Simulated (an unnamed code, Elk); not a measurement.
Band structure of CsBr

```
Cs Br
1.0
     4.28600    0.00000    0.00000
     0.00000    4.28600    0.00000
     0.00000    0.00000    4.28600
Cs Br
1 1
Cartesian
  0.0000 0.0000 0.0000
  2.1430 2.1430 2.1430
```

Atom numbers follow the list: Cs1, Br2.

The conventional cell has a = 4.286 Å, b = 4.286 Å, c = 4.286 Å, α = 90.00°, β = 90.00°, γ = 90.00°. Cs (atom 1) is surrounded by 8 Br at 3.71 Å. Br (atom 2) has 8 Cs at 3.71 Å as nearest neighbours.

The cell is COD entry 9008788, as deposited and not checked against the literature; nothing was relaxed. It is an old determination, and later ones may differ.

Spin–orbit coupling is left out, though it moves levels of the heavy atoms by tenths of an eV or more.

All numbers below come from DFT, PBE, all-electron APW+lo, Dirac cores, scalar-relativistic bands in Elk 11.2.3 with local patches.

The runs use a Γ-centred 6×6×6 k mesh, Fermi–Dirac smearing of 0.0272 eV, R·Kmax = 8 on the mean sphere radius, lmax = 10, no spin polarisation; local orbitals for empty d or f shells were added to the species files; the unnamed code's LAPW agrees with Elk's plain run of this crystal within 0.15 eV in the gap (where the two part, Elk's levels and gaps are left out).

Points in fractions of the reciprocal vectors of this cell: Γ (0, 0, 0), X (0, 0.5, 0), M (0.5, 0.5, 0), R (0.5, 0.5, 0.5). The path joins them by straight lines in the order Γ–X–M–Γ–R–X–R–M; legs that retrace an earlier one aren't tabulated. Energies are in eV from the top of the valence band.

(1) Metal or insulator at this level of theory?

(2) Tabulate bands 15 to 21, counted from the lowest band of the run, along the path.

(3) What is the character of the state at the top of the valence band on the path?

(4) What is the character of the state at the bottom of the conduction band on the path?

Answers

(1) An insulator or semiconductor: gap 4.54 eV, direct at Γ.

(2) 
| k (1/Å) | point | band 15 | band 16 | band 17 | band 18 | band 19 | band 20 | band 21 |
| --- | --- | --- | --- | --- | --- | --- | --- | --- |
| 0.00 | Γ | -6.34 | 0.00 | 0.00 | 0.00 | 4.54 | 4.94 | 4.94 |
| 0.12 |  | -6.34 | -0.12 | -0.01 | -0.01 | 4.72 | 4.99 | 5.10 |
| 0.24 |  | -6.32 | -0.41 | -0.05 | -0.05 | 5.12 | 5.20 | 5.54 |
| 0.37 |  | -6.29 | -0.75 | -0.10 | -0.10 | 5.32 | 5.85 | 6.19 |
| 0.49 |  | -6.26 | -1.05 | -0.15 | -0.15 | 5.59 | 6.53 | 6.93 |
| 0.61 |  | -6.24 | -1.25 | -0.19 | -0.19 | 5.84 | 7.09 | 7.55 |
| 0.73 | X | -6.24 | -1.32 | -0.21 | -0.21 | 5.95 | 7.33 | 7.80 |
| 0.86 |  | -6.23 | -1.26 | -0.24 | -0.19 | 6.02 | 7.30 | 7.48 |
| 0.98 |  | -6.22 | -1.12 | -0.32 | -0.16 | 6.06 | 6.87 | 7.40 |
| 1.10 |  | -6.20 | -0.93 | -0.41 | -0.11 | 5.88 | 6.32 | 7.92 |
| 1.22 |  | -6.19 | -0.75 | -0.50 | -0.06 | 5.60 | 5.89 | 7.58 |
| 1.34 |  | -6.17 | -0.62 | -0.55 | -0.02 | 5.38 | 5.62 | 7.34 |
| 1.47 | M | -6.17 | -0.57 | -0.57 | 0.00 | 5.29 | 5.52 | 7.25 |
| 1.59 |  | -6.17 | -0.61 | -0.56 | -0.02 | 5.37 | 5.62 | 7.30 |
| 1.71 |  | -6.19 | -0.71 | -0.52 | -0.05 | 5.54 | 5.89 | 7.42 |
| 1.83 |  | -6.21 | -0.79 | -0.45 | -0.09 | 5.72 | 6.17 | 7.63 |
| 1.95 |  | -6.24 | -0.79 | -0.36 | -0.10 | 5.80 | 6.20 | 7.20 |
| 2.08 |  | -6.27 | -0.68 | -0.26 | -0.09 | 5.65 | 5.92 | 6.38 |
| 2.20 |  | -6.30 | -0.47 | -0.16 | -0.06 | 5.36 | 5.43 | 5.71 |
| 2.32 |  | -6.33 | -0.21 | -0.06 | -0.03 | 4.92 | 5.10 | 5.23 |
| 2.44 |  | -6.34 | -0.03 | -0.01 | 0.00 | 4.59 | 4.96 | 4.97 |
| 2.50 | Γ | -6.34 | 0.00 | 0.00 | 0.00 | 4.54 | 4.94 | 4.94 |
| 2.56 |  | -6.34 | -0.02 | -0.01 | -0.01 | 4.59 | 4.97 | 4.97 |
| 2.68 |  | -6.33 | -0.19 | -0.05 | -0.05 | 4.91 | 5.16 | 5.16 |
| 2.80 |  | -6.32 | -0.40 | -0.14 | -0.14 | 5.43 | 5.53 | 5.53 |
| 2.93 |  | -6.35 | -0.53 | -0.26 | -0.26 | 6.02 | 6.04 | 6.04 |
| 3.05 |  | -6.43 | -0.56 | -0.41 | -0.41 | 6.60 | 6.62 | 6.62 |
| 3.17 |  | -6.54 | -0.58 | -0.58 | -0.53 | 6.98 | 7.18 | 7.18 |
| 3.29 |  | -6.64 | -0.75 | -0.75 | -0.56 | 6.78 | 7.57 | 7.57 |
| 3.41 |  | -6.69 | -0.92 | -0.92 | -0.69 | 6.87 | 7.81 | 7.81 |
| 3.53 |  | -6.72 | -1.05 | -1.05 | -0.91 | 7.33 | 8.05 | 8.05 |
| 3.65 |  | -6.74 | -1.14 | -1.14 | -1.10 | 7.96 | 8.26 | 8.26 |
| 3.77 | R | -6.75 | -1.17 | -1.17 | -1.17 | 8.35 | 8.35 | 8.35 |
| 3.89 |  | -6.73 | -1.15 | -1.13 | -1.10 | 8.02 | 8.13 | 8.32 |
| 4.02 |  | -6.68 | -1.06 | -1.04 | -0.90 | 7.44 | 7.62 | 8.26 |
| 4.14 |  | -6.61 | -0.94 | -0.93 | -0.63 | 6.93 | 7.13 | 7.84 |
| 4.26 |  | -6.53 | -0.88 | -0.78 | -0.38 | 6.62 | 6.84 | 7.28 |
| 4.38 |  | -6.43 | -0.92 | -0.60 | -0.21 | 6.58 | 6.78 | 6.81 |
| 4.50 |  | -6.34 | -1.05 | -0.43 | -0.15 | 6.39 | 6.84 | 7.00 |
| 4.63 |  | -6.28 | -1.20 | -0.29 | -0.17 | 6.11 | 7.22 | 7.30 |
| 4.75 |  | -6.24 | -1.30 | -0.22 | -0.20 | 5.97 | 7.32 | 7.72 |
| 4.81 | X | -6.24 | -1.32 | -0.21 | -0.21 | 5.95 | 7.33 | 7.80 |
| 5.85 | R | -6.75 | -1.17 | -1.17 | -1.17 | 8.35 | 8.35 | 8.35 |
| 5.96 |  | -6.72 | -1.14 | -1.14 | -1.12 | 8.16 | 8.19 | 8.19 |
| 6.07 |  | -6.63 | -1.05 | -1.05 | -0.96 | 7.68 | 7.84 | 7.91 |
| 6.18 |  | -6.51 | -0.91 | -0.91 | -0.73 | 6.94 | 7.05 | 7.65 |
| 6.30 |  | -6.37 | -0.77 | -0.77 | -0.45 | 6.17 | 6.41 | 7.46 |
| 6.41 |  | -6.25 | -0.65 | -0.65 | -0.19 | 5.62 | 5.87 | 7.33 |
| 6.52 |  | -6.18 | -0.58 | -0.58 | -0.03 | 5.33 | 5.56 | 7.26 |
| 6.58 | M | -6.17 | -0.57 | -0.57 | 0.00 | 5.29 | 5.52 | 7.25 |

(3) Br p 69 %, Cs p 3 % inside the spheres, with 28 % between them (or in higher l).

(4) Cs s 12 %, Br s 9 % inside the spheres, with 79 % between them (or in higher l).

Wall time of the runs with 2 atoms in the input: unnamed code, 17 s on one thread of Arm Neoverse V2. The hosts were shared, so the times are rough. The unnamed code was a development build.
